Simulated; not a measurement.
Ti₃Zn₂O₈: ⁶⁷Zn NMR of the central transition

Cell: a computed structure from the Materials Project (it need not be an observed phase), taken as it stands.

Space group C2/m (No. 12); a = 10.4981, b = 5.9912, c = 5.0170 Å, β = 112.45°.

| site | Wyckoff | site symmetry | x | y | z |
| --- | --- | --- | --- | --- | --- |
| Ti1 | 2c | 2/m | 0.0000 | 0.0000 | 0.5000 |
| Ti2 | 4g | 2 | 0.5000 | 0.2330 | 0.0000 |
| Zn | 4i | m | 0.7150 | 0.0000 | 0.6519 |
| O6 | 4i | m | 0.3947 | 0.0000 | 0.0733 |
| O8 | 4i | m | 0.8923 | 0.0000 | 0.0785 |
| O10 | 8j | 1 | 0.6140 | 0.7270 | 0.4100 |

One atom of each set is listed; the run and its k-mesh use a cell of 13 atoms with edges of 6.04, 6.04, 5.02 Å.

Computed with an electronic-structure code: DFT, r2SCAN, plane waves and PAW, scalar-relativistic, 500 eV cutoff, Γ-centred 5×5×5 k-points, Fermi–Dirac smearing 0.02 eV.

⁶⁷Zn has I = 5/2 and Q = 122.0 mb (Pyykkö 2018); at 16.4 T its Larmor frequency is ν₀ = 43.8 MHz. Only the quadrupole interaction is simulated: positions count from each site's isotropic chemical shift, and J coupling is left out, as are shift anisotropy and dipolar coupling, which fast spinning averages.

Question: Give C_Q, η, the quadrupolar product P_Q = |C_Q|(1 + η²/3)^½, the second-order isotropic shift and the breadth of the pattern (fast magic-angle spinning) for each Zn site.

Answer: 

```json
{"site": "Zn", "first shell": "6 O at 2.07–2.37 Å", "C_Q (MHz)": "3.06", "η": "0.52", "P_Q (MHz)": "3.19", "δ_QIS (ppm)": "-31.9", "breadth (kHz)": "3.24"}
```

δ_QIS = −(ν_Q²/30ν₀²)[I(I+1) − 3/4](1 + η²/3) × 10⁶ ppm with ν_Q = 3|C_Q|/[2I(2I−1)]; it falls as 1/B₀² in ppm, and the breadth as 1/B₀ in kHz.

At this cell the r2SCAN pressure is -7 GPa, so with r2SCAN the cell would shrink if it were relaxed. The entry's cell may itself be off. The largest force is 0.3 eV/Å, so the atoms aren't at the calculated equilibrium and relaxing them would move these values. With these PAW files V_zz is typically within 2 to 3 % of all-electron values, but misses above 10 % occur on Zn.

The run took 81 s of wall time (81 s of CPU time) and 0.95 GiB at its peak, on 1 thread of Arm Neoverse V1 (aarch64; 8 cores open to the job, memory cap 2.5 GiB, no GPU), a shared host with a load of 0.3 a core.
